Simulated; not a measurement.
Runs of the program on EuCd2P2. Symmetry: P-3m1, No. 164, trigonal system. The conventional cell has a = 4.340 Å, b = 4.340 Å, c = 7.133 Å, α = 90.00°, β = 90.00°, γ = 120.00°. Eu (site symmetry -3m) is surrounded by 6 P at 3.06 Å. Cd (site symmetry 3m) is surrounded by 4 P at 2.64 to 2.79 Å. Around P (site symmetry 3m) lie 4 Cd at 2.64 to 2.79 Å. The cell is a database's computed one.

| task | level | spin | cell | k mesh | points for each segment of the path | gap on the mesh (eV) | pressure (GPa) | moment (μB) | relaxed volume (Å³/atom) | largest force (eV/Å) |
| --- | --- | --- | --- | --- | --- | --- | --- | --- | --- | --- |
| relaxation of cell and atoms | PBEsol+D3(BJ) | collinear, ferromagnetic start | relaxed | 7 × 7 × 4 | - | none | 0.0 | 7.00 | (c) | 0.01 |
| band structure | PBEsol | non-collinear, ferromagnetic start, SOC | as given | 5 × 5 × 3 | 14 | none | -2.9 | 6.90 | - | (a) |
| band structure | PBEsol | collinear, ferromagnetic start | as given | 7 × 7 × 4 | 14 | none | -2.9 | 6.97 | - | (b) |
| relaxation of cell and atoms | PBEsol | collinear, ferromagnetic start | relaxed | 7 × 7 × 4 | - | - | 0.0 | 6.99 | 22.01 | 0.01 |

Alike in all rows: potentials or basis built-in PAW; cutoff (eV) 420; smearing fermi-dirac 0.05 eV.

Fill in the values left out.

(a) 0.08; (b) 0.06; (c) 21.02.

Caveats: a cell with one magnetic atom can't hold antiferromagnetic order, which such compounds often take; without U or exact exchange the f levels are misplaced, which can close gaps and shift moments and volumes; the PAW data sets come from PBE, with cores solved anew for the run's functional, which leaves a small shift of forces and pressure; spin-orbit coupling is left out, which moves the levels of the heavy elements (some runs); the plane-wave basis is chosen anew once the cell has moved, so the energies of steps on either side of that aren't comparable (some runs); pairwise dispersion overbinds metals, which lowers pressure and volume (some runs); the thresholds are loose for stress (some runs).

A k mesh can miss the band edges, and rows without SOC leave out spin-orbit coupling on Cd, Eu.

A gap of «none» marks a metal or a gap under the smearing width.

Runs at the PBE level aren't shown here.

Wall-clock times with 5 atoms in the input: PBEsol band structure, 24 s; PBEsol+D3(BJ) cell relaxation, 29 s; PBEsol cell relaxation, 30 s; PBEsol band structure with spin-orbit coupling, 3.4 min. They ran on 2 threads of Intel Xeon 6975P-C (Granite Rapids) or Intel Xeon Platinum 8559C (Emerald Rapids). Launch command: `dft run input.yaml --threads 2 --pin off --max-ram 5632MiB --backend cpu --events-out ev --progress --plain --runs-dir out`. This isn't a like-for-like benchmark. The hosts were shared, so the times are rough. The program was a development build.
